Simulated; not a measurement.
## Find the missing element

Cell vectors (Å):

```
4.3226 0.0000 0.0000
0.0000 4.3226 0.0000
0.0000 0.0000 4.3226
```

```csv
atom,a,b,c
Cs,0.0000,0.0000,0.0000
X,0.5000,0.5000,0.5000
```

Level of theory: r²SCAN, all-electron LAPW, scalar-relativistic. k mesh 6×6×6, strains of ±0.008, fixed occupations.

Elastic constants of a crystal by Kohn-Sham DFT: slopes of the stress over finite engineering strains of the given cell, Voigt indices, Cartesian axes as in the cell vectors.

```tsv
index	elastic (GPa)
11	30.6
12	7.9
44	8.2
```

Q: All X atoms are one element. Which one was computed?

A: Br; the crystal is CsBr (Pm-3m).

Run time: the r2SCAN elastic-constant run behind this took 45 s (wall time) on one thread of Intel Xeon Platinum 8488C (Sapphire Rapids). Shared host; development build.
